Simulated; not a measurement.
GeH4 in its lowest state found on the top face of a (100) slab of Cu (Fm-3m (No. 225)), 4 planes, outer planes Cu (top) and Cu (bottom); 1 a cell of 25.40 Å², its atoms last:

```xyz
21
Lattice="5.0394 0.0000 0.0000 0.0000 5.0394 0.0000 0.0000 0.0000 25.7733" Properties=species:S:1:pos:R:3 pbc="T T T"
Cu    1.2598    1.2598    8.0000
Cu    1.2598    3.7795    8.0000
Cu    3.7795    1.2598    8.0000
Cu    3.7795    3.7795    8.0000
Cu    2.5197    2.5197    9.7817
Cu    2.5197    0.0000    9.7817
Cu    0.0000    2.5197    9.7817
Cu    0.0000    0.0000    9.7817
Cu    3.7806    3.7961   11.5959
Cu    3.7804    1.2407   11.5964
Cu    1.2603    3.8022   11.6008
Cu    1.2603    1.2334   11.6020
Cu    0.0094   -0.0026   13.4527
Cu    0.0057    2.5156   13.3114
Cu    2.5110    0.0037   13.4499
Cu    2.5173    2.5211   13.3116
Ge   -1.2655   -0.0293   15.6086
H    -1.2508    1.2269   16.5127
H    -2.8843    0.0007   15.0535
H    -1.2812   -1.2983   16.4956
H     0.3547   -0.0369   15.0624
```

These are results of DFT PBE+D3(BJ), scalar-relativistic, plane waves, PAW, not measurements. Settings: cutoff 420 eV, Γ-centred mesh 4×4×1 on the computed 21-atom cell, Gaussian smearing of 0.10 eV; no spin polarisation. The cell repeats along c with a dipole correction in the vacuum.

The clean top face has a work function of 4.52 eV. Adsorption changes the slab's dipole along +c by Δp = +0.0686 e·Å a cell (+0.33 D an adsorbate).

Q: What change of work function does the Helmholtz equation give?

A: A sheet of dipoles makes a step in an electron's potential energy of −e·Δp/(ε0·A), and e/ε0 = 180.95 eV·Å for Δp in e·Å: −180.95 × (0.0686)/25.40 = -0.49 eV. This is the change of φ(top) − φ(bottom). If the bottom face is unmoved, φ(top) becomes 4.03 eV.

Q: How does that compare with the calculation?

A: φ(top) changes by -0.49 eV and φ(bottom) by 0.00 eV, so their difference changes by -0.49 eV. The bottom face hardly moves.

Q: What does the sign say about the electrons?

A: The change of dipole points out of the surface, so the work function falls. The molecule's own dipole can set this sign. Δp also holds the adsorbate's own dipole and the moves of the surface atoms, so it isn't a charge transfer alone.

Wall-clock times, where recorded: PBE+D3(BJ) cell relaxation, 3.8 s on 8 threads; PBE+D3(BJ) single point (3 runs, 5 to 21 atoms), 1.2 to 11 s each on 8 threads; PBE+D3(BJ) relaxation (4 runs, 5 to 21 atoms), 13 s to 5.7 min each on 4 to 8 threads. They ran on various Arm Neoverse and Intel Xeon processors. Launch command of the longest: `dft run input.yaml --threads 8 --pin off --max-ram 20480MiB --backend cpu --events-out ev --progress --plain --runs-dir out`. This isn't a like-for-like benchmark. The hosts were shared, and the program was a development build.
